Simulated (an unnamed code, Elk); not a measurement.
**Deep levels in Pt**

```
CELL_PARAMETERS angstrom
0.00000 1.95790 1.95790
1.95790 0.00000 1.95790
1.95790 1.95790 0.00000
ATOMIC_POSITIONS crystal
Pt 0.00000 0.00000 0.00000
```

The cell comes from COD entry 9012957, which wasn't checked; take it as a given geometry. It is an old determination, and later ones may differ.

Theory: DFT, PBE, all-electron APW+lo, Dirac cores, scalar-relativistic bands (Elk 11.2.3 with local patches).

Sampling and basis: a Γ-centred 13×13×13 k mesh, Fermi–Dirac smearing of 0.0816 eV, R·Kmax = 8 on the mean sphere radius, lmax = 10, no spin polarisation; the unnamed code's LAPW agrees with Elk's plain run of this crystal in finding no gap (where the two part, Elk's levels and gaps are left out).

Levels are Kohn–Sham eigenvalues in eV below the Fermi level. Cores are solved by the Dirac equation on point nuclei, without Breit or QED terms; the bands are scalar-relativistic. These are initial-state values: measured binding energies are usually larger (except deep s levels of the heaviest atoms), while splittings and shifts carry over better.

Pt (sphere radius 2.41 bohr, 76.19 e inside): 1s 78313.1, 2s 13744.8, 2p1/2 13171.5, 2p3/2 11442.2, 3s 3226.3, 3p1/2 2969.4, 3p3/2 2589.2, 3d3/2 2162.4, 3d5/2 2080.5, 4s 691.06, 4p1/2 582.13, 4p3/2 491.59, 4d3/2 313.43, 4d5/2 296.59, 5s 98.55

Question: What are the spin–orbit splittings of the core shells of Pt?

Answer: 2p 1729.3 eV, 3p 380.2 eV, 3d 81.9 eV, 4p 90.5 eV, 4d 16.8 eV.

Shifts from these values (positive: deeper below the Fermi level) under changes of the run:

```tsv
change	Pt 1s (eV)	Pt 5s (eV)
volume scaled by 1.04	?	-0.14
functional LDA	-63.60	+0.10
volume scaled by 1.02	-0.05	-0.07
functional PBEsol	-27.76	+0.04
volume scaled by 0.98	+0.05	+0.07
volume scaled by 0.96	+0.11	?
```

Question: Give the missing entry: row "volume scaled by 0.96", column "Pt 5s (eV)".

Answer: +0.15.

Question: Give the missing entry: row "volume scaled by 1.04", column "Pt 1s (eV)".

Answer: -0.10.

Wall time: unnamed code, 28 s, on one thread of Arm Neoverse N1 or Arm Neoverse V2 (where recorded). Each time covers all that its run computed. Some hosts were shared, so the times are rough. The unnamed code was a development build.
